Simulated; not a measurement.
Crystal: YSi2Ru2.

```
Ru Y Si
1.0
    -2.07785    2.07785    4.76855
     2.07785   -2.07785    4.76855
     2.07785    2.07785   -4.76855
Ru Y Si
2 1 2
Direct
  0.25000 0.75000 0.50000
  0.75000 0.25000 0.50000
  0.00000 0.00000 0.00000
  0.62500 0.62500 0.00000
  0.37500 0.37500 0.00000
```

| Item | Value |
| --- | --- |
| Program | unnamed code |
| Task | single point |
| Functional | PBE |
| Potentials or basis | built-in PAW |
| Cutoff | 420 eV (not typed: the program's choice for these potentials) |
| k mesh | 9 × 9 × 9 |
| Occupations | fermi-dirac, width 0.05 eV |
| Spin | no spin polarisation |

On this cell: pressure 1.1 GPa; largest force 1.001 eV/Å; band gap on the k mesh none (metal or under the smearing width).

The same run follows on a disturbed copy (atoms moved at random, drawn with an rms of 0.05 Å):

```
Ru Y Si
1.0
    -2.07785    2.07785    4.76855
     2.07785   -2.07785    4.76855
     2.07785    2.07785   -4.76855
Ru Y Si
2 1 2
Direct
  0.25017 0.75593 0.50250
  0.75309 0.25100 0.49741
  0.00664 0.98857 0.99775
  0.62623 0.62997 0.00496
  0.37567 0.36561 0.99375
```

**Question.** What changes?

**Answer.** The energy (extrapolated to zero smearing) moves by +4.0 meV/atom; pressure 1.5 GPa; largest force 1.103 eV/Å; band gap on the k mesh none (metal or under the smearing width).

Forces in eV/Å, atoms in the order of the input:
```
Ru  -0.668  0.152 -0.246
Ru   0.324  0.086 -0.380
Y    0.201 -0.163  0.139
Si  -0.357 -0.022  1.043
Si   0.499 -0.052 -0.557
```

Stress tensor (GPa, compression positive):
```
 0.79 -0.03  1.38
-0.03  1.13 -0.02
 1.38 -0.02  2.64
```

Caveats: the cell's inner coordinates are idealised or old, which leaves forces on the atoms.

Run times: of two timed runs behind this (PBE single point; inputs of 5 atoms), the shorter took 5.4 s of wall time and the longer 60 s, on 2 threads of Arm Neoverse V1. Launch command: `dft run input.yaml --threads 2 --pin off --max-ram 5120MiB --backend cpu --events-out ev --progress --plain --runs-dir out`. The hosts were shared with other jobs. The program was a development build.
